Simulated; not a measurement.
## ScS under changes of volume

One of the cells (17.233 Å³/atom); the others are scaled copies at fixed shape and fractional positions:

```
CELL_PARAMETERS angstrom
0.00000 2.58300 2.58300
2.58300 0.00000 2.58300
2.58300 2.58300 0.00000
ATOMIC_POSITIONS crystal
Sc 0.50000 0.50000 0.50000
S 0.00000 0.00000 0.00000
```

```yaml
Program: an electronic-structure code
Functional: PBE
Potentials_or_basis: built-in PAW
Cutoff: "420 eV (not typed: the program's choice for these potentials)"
k_mesh: 9 × 9 × 9
Occupations: fermi-dirac, width 0.05 eV
Spin: no spin polarisation
```

```tsv
volume (Å³/atom)	energy over the lowest point (meV/atom)	pressure (GPa)
16.199	?	?
16.544	28.00	8.1
16.889	13.47	5.5
17.233	4.31	3.1
17.578	0.00	1.0
17.923	0.07	-1.0
18.267	4.09	-2.7
```

What does the run at 16.199 Å³/atom give?

Energy over the lowest point 48.50 meV/atom; pressure 11.0 GPa.

Worked out: A Birch-Murnaghan fit of order 3 (a polynomial in V^(-2/3)) to the other rows has its minimum at 17.74 Å³/atom with B0 = V·E''(V) = 100 GPa and B' = 4.2. It gives 48.50 meV/atom at 16.199 Å³/atom, against the run's 48.50, and -dE/dV = 11.0 GPa, against 11.0.

Energies are extrapolated to zero smearing.

Time and hardware: 7 timed runs behind this (PBE single point; inputs of 2 atoms) needed 0.6 to 0.84 s of wall time each (median 0.7 s), on 2 threads of Arm Neoverse V2. Launch command: `dft run input.yaml --threads 2 --pin off --max-ram 5120MiB --backend cpu --events-out ev --progress --plain --runs-dir out`. The hosts were shared, so the times are rough. The program was a development build.
